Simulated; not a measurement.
**ScS: single point with PBE**

ScS:

```
Sc S
1.0
     0.00000    2.58300    2.58300
     2.58300    0.00000    2.58300
     2.58300    2.58300    0.00000
Sc S
1 1
Direct
  0.50000 0.50000 0.50000
  0.00000 0.00000 0.00000
```

```
Program             : unnamed code
Task                : single point
Functional          : PBE
Potentials or basis : built-in PAW
Cutoff              : 420 eV (not typed: the program's choice for these potentials)
k mesh              : 9 × 9 × 9
Occupations         : gaussian, width 0.016 eV
Spin                : no spin polarisation
```

- Pressure: 3.1 GPa
- Band gap on the k mesh: none (metal or under the smearing width)

Levels at points of the mesh, in eV from the Fermi level:
```csv
k point,band 7,band 8,band 9,band 10,band 11,band 12
"(0.00, 0.00, 0.00)",-3.03,-3.03,-0.34,-0.34,-0.34,0.17
```

It took 0.51 s on 2 threads of Arm Neoverse V2 (shared host), peak memory 0.29 GiB.
